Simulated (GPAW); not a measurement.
The system is CoPd3.

```
CELL_PARAMETERS angstrom
3.85037 0.00000 0.00000
0.00000 3.85037 0.00000
0.00000 0.00000 3.85037
ATOMIC_POSITIONS crystal
Pd 0.50000 0.50000 0.00000
Pd 0.50000 0.00000 0.50000
Pd 0.00000 0.50000 0.50000
Co 0.00000 0.00000 0.00000
```

The cell comes from a database or a generator and needn't be the stable form of this composition.

```yaml
Program: GPAW 26.7.0
Task: relaxation of cell and atoms
Functional: PBEsol
Dispersion: D3(BJ)
Potentials_or_basis: PAW data sets generated in the run's folder for this functional
Cutoff: 600 eV
Basis: pw
k_mesh: 5 × 5 × 5
Occupations: fermi-dirac, width 0.05 eV
Spin: collinear spin, ferromagnetic start
Starting_moments: "[0.0, 0.0, 0.0, 2.0] μB"
```

At the start: pressure -13.1 GPa; volume 14.27 Å³/atom.

Task: Where does the relaxation end?

Result: Over 4 steps the energy falls by 41.3 meV/atom and the volume is 13.32 Å³/atom (-6.7 %); space group Pm-3m (No. 221, to 0.05 Å); moment 2.89 μB per cell.

The path:
```
step  energy change (eV)  largest force (eV/Å)  pressure (GPa)  volume (Å³)
   1              0.0000                0.0000          -13.13        57.08
   2             -0.0531                0.0000          -11.12        56.37
   3             -0.1628                0.0000            1.59        52.87
   4             -0.1650                0.0000           -0.15        53.27
```

Final structure:
```yaml
crystal:
  lattice:
    - [3.76270, 0.00000, 0.00000]
    - [0.00000, 3.76270, 0.00000]
    - [0.00000, 0.00000, 3.76270]
  atoms:
    - { symbol: Pd, position: [0.50000, 0.50000, 0.00000] }
    - { symbol: Pd, position: [0.50000, 0.00000, 0.50000] }
    - { symbol: Pd, position: [0.00000, 0.50000, 0.50000] }
    - { symbol: Co, position: [0.00000, 0.00000, 0.00000] }
```

Caveat: each step starts from the last one's moments, so a moment once lost doesn't come back; the real-space grid changes only in steps as the cell moves; pairwise dispersion overbinds metals, which lowers pressure and volume.

Run time: the PBEsol+D3(BJ) cell relaxation behind this (4 atoms in its input) took 4 min of wall time on one thread of Arm Neoverse V1. The host was shared with other jobs.
